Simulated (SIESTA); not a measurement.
**NdSb under changes of volume**

One of the cells (32.461 Å³/atom); the others are scaled copies at fixed shape and fractional positions:

```
CELL_PARAMETERS angstrom
0.00000 3.18999 3.18999
3.18999 0.00000 3.18999
3.18999 3.18999 0.00000
ATOMIC_POSITIONS crystal
Nd 0.00000 0.00000 0.00000
Sb 0.50000 0.50000 0.50000
```

- Program: SIESTA 5.4.2
- Functional: PBE
- Potentials or basis: PseudoDojo 0.4 standard with PseudoDojo 3+ lanthanides (4f in the core) (PBE files)
- Basis: DZP (energy shift 0.003 Ry; two zetas on semicore shells)
- Grid cutoff: 800 Ry
- Energy shift: 0.003 Ry
- k mesh: 7 × 7 × 7
- Occupations: fermi-dirac, width 0.05 eV
- Spin: collinear spin, ferromagnetic start
- Starting moments: [3.0, 0.0] μB

| volume (Å³/atom) | energy over the lowest point (meV/atom) | pressure (GPa) |
| --- | --- | --- |
| 29.915 | 45.34 | 5.9 |
| 30.552 | 25.42 | 4.2 |
| 31.188 | 11.62 | 2.8 |
| 32.461 | 0.00 | 0.3 |
| 33.098 | ? | ? |
| 33.734 | 6.23 | -1.8 |

Problem. What does the run at 33.098 Å³/atom give?

Solution. Energy over the lowest point 1.12 meV/atom; pressure -0.8 GPa.

Worked out: A Birch-Murnaghan fit of order 3 (a polynomial in V^(-2/3)) to the other rows has its minimum at 32.61 Å³/atom with B0 = V·E''(V) = 56 GPa and B' = 4.4. It gives 1.11 meV/atom at 33.098 Å³/atom, against the run's 1.12, and -dE/dV = -0.8 GPa, against -0.8.

Energies are extrapolated to zero smearing.

Caveats: the magnetic or orbital state may not be the lowest; the basis of atomic orbitals isn't converged, which shifts pressures, moduli and gaps.

Cost: 6 timed runs behind this (PBE single point; inputs of 2 atoms) took 97 s to 1.9 min of wall time each (median 1.7 min), on one thread of Intel Xeon 6975P-C (Granite Rapids). Launch command of the longest: `siesta < NdSb.fdf > NdSb.out 2>&1`. The hosts were shared with other jobs, which can slow a run.
